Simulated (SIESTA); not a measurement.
The system is WO3.

```xyz
12
Lattice="7.2980 0.0000 0.0000 -3.6490 6.3203 0.0000 0.0000 0.0000 3.8990" Properties=species:S:1:pos:R:3 pbc="T T T"
W    -1.8245    3.1601    0.0000
W     1.8245    3.1601    0.0000
W     3.6490    0.0000    0.0000
O     2.3208    1.3399    0.0000
O    -1.3282    4.9804    0.0000
O     3.6490    3.6405    0.0000
O     1.3282    4.9804    0.0000
O     4.9772    1.3399    0.0000
O     0.0000    2.6798    0.0000
O    -1.8245    3.1601    1.9495
O     1.8245    3.1601    1.9495
O     3.6490    0.0000    1.9495
```

Base run:

```yaml
Program: SIESTA 5.4.2
Functional: LDA
Potentials_or_basis: PseudoDojo 0.4 standard (LDA files)
Basis: DZP (energy shift 0.003 Ry; two zetas on semicore shells)
Grid_cutoff: 800 Ry
Energy_shift: 0.003 Ry
k_mesh: 4 × 4 × 7
Occupations: fermi-dirac, width 0.05 eV
Spin: no spin polarisation
```

Its results: band gap on the k mesh 0.31 eV, indirect (least direct gap 1.02 eV); pressure 1.1 GPa; largest force 0.052 eV/Å.

Question: The run is repeated on the same cell with these changes: functional from LDA to PBEsol; potentials or basis from PseudoDojo 0.4 standard (LDA files) to PseudoDojo 0.4 standard (PBEsol files). What comes out?

Answer: Band gap on the k mesh 0.35 eV, indirect (least direct gap 1.04 eV); pressure 5.9 GPa; largest force 0.300 eV/Å.

Caveats: short orbitals over semicore shells can move pressures by several GPa; spin-orbit coupling is left out, which moves the levels of the heavy elements; the basis of atomic orbitals isn't converged, which shifts pressures, moduli and gaps.

A k mesh can miss the band edges.

Wall time of the runs with 12 atoms in the input: LDA band structure, 2.3 min; PBEsol band structure, 2.4 min. They ran on one thread of AMD EPYC 7R43 (Zen 3). Launch command: `siesta WO3.fdf > WO3.out 2>&1`. Each time covers all that its run computed. The hosts were shared, so the times are rough.
